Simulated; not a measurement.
# ScF3: equation of state with PBEsol+D4

The system is ScF3.

```
Sc F
1.0
     4.01245    0.00000    0.00000
     0.00000    4.01245    0.00000
     0.00000    0.00000    4.01245
Sc F
1 3
Direct
  0.00000 0.00000 0.00000
  0.00000 0.00000 0.50000
  0.00000 0.50000 0.00000
  0.50000 0.00000 0.00000
```

* Program: an electronic-structure code
* Task: equation of state
* Functional: PBEsol
* Dispersion: D4
* Potentials or basis: built-in PAW
* Cutoff: 420 eV
* Density cutoff: 1680 eV
* k mesh: 7 × 7 × 7
* Occupations: fermi-dirac, width 0.05 eV
* Spin: no spin polarisation

The equilibrium volume is 16.14 Å³/atom and the bulk modulus is 98 GPa. The pressure derivative of the bulk modulus is 4.3 (rough: it moves with the points fitted).

Energy against volume, from the lowest point:
```
volume (Å³/atom)  energy (meV/atom)
          15.181              19.70
          15.504               8.33
          15.827               2.00
          16.150               0.00
          16.473               1.97
          16.796               7.45
          17.119              16.26
```

All runs of the series together: 6 s on 2 threads of Arm Neoverse V2 (shared host).
